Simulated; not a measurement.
SiNi3: the effect of functional

Crystal: SiNi3.

```
Ni Si
1.0
     3.54200    0.00000    0.00000
     0.00000    3.54200    0.00000
     0.00000    0.00000    3.54200
Ni Si
3 1
Cartesian
  1.7710 1.7710 0.0000
  1.7710 0.0000 1.7710
  0.0000 1.7710 1.7710
  0.0000 0.0000 0.0000
```

Alike in all runs:

- Program: an electronic-structure code
- Task: band structure
- Potentials or basis: all-electron LAPW, scalar-relativistic
- Cutoff: 283 eV (chosen from the basis error)
- Basis error allowed: 0.002 eV/atom
- k mesh: 8 × 8 × 8
- Occupations: fermi-dirac, width 0.05 eV
- Spin: collinear spin, ferromagnetic start
- Starting moments: [1.0, 1.0, 1.0, 0.0] μB

Task: One run gave: pressure -6.0 GPa. Which functional did it use?
A. r2SCAN
B. PBE
C. PBEsol
D. LDA

Result: B.

| functional | pressure (GPa) |
| --- | --- |
| PBEsol | -14.1 |
| LDA | -20.2 |
| r2SCAN | -13.6 |
| PBE | -6.0 |

Caveats: the starting moments weren't kept.

Time and hardware: 4 timed runs behind this (inputs of 4 atoms) needed 16 to 27 s of wall time each, on 4 threads of Intel Xeon Platinum 8488C (Sapphire Rapids). The hosts were shared, and the program was a development build.
